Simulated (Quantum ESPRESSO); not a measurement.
Runs of Quantum ESPRESSO 7.5 on CrB2. Symmetry: P6/mmm, No. 191, hexagonal system. Conventional cell: a = 2.970 Å, b = 2.970 Å, c = 3.070 Å, α = 90.00°, β = 90.00°, γ = 120.00°. Cr (site symmetry 6/mmm) has 12 B at 2.30 Å as nearest neighbours. B (site symmetry -6m2) is surrounded by 3 B at 1.71 Å. 

| U | gap on the mesh (eV) | pressure (GPa) | moment (μB) |
| --- | --- | --- | --- |
| Cr d U = 5 eV | none | (b) | 2.72 |
| Cr d U = 6 eV | none | 24.3 | (a) |
| Cr d U = 1 eV | none | (c) | 1.89 |
| Cr d U = 3 eV | none | 6.5 | 2.35 |
| Cr d U = 8 eV | none | 34.6 | 3.19 |

Alike in all rows: task single point; level PBEsol+U; potentials or basis GBRV 1.5 PBEsol; spin collinear, ferromagnetic start; cell as given; k mesh 10 × 10 × 9; cutoff (eV) 612; smearing fermi-dirac 0.05 eV.

Task: Fill in the values left out.

Result: (a) 2.91; (b) 18.0; (c) -3.6.

Caveats: a cell with one magnetic atom can't hold antiferromagnetic order, which such compounds often take; the U is typed as a test and isn't derived for this compound; the pressure on the cell as given is tens of GPa (some runs).

A gap of «none» marks a metal or a gap under the smearing width.

Timing: 5 timed runs behind this (PBEsol+U single point; inputs of 3 atoms) took 21 to 27 s of wall time each (median 23 s), on 2 MPI ranks of Arm Neoverse V1. The hosts were shared with other jobs.
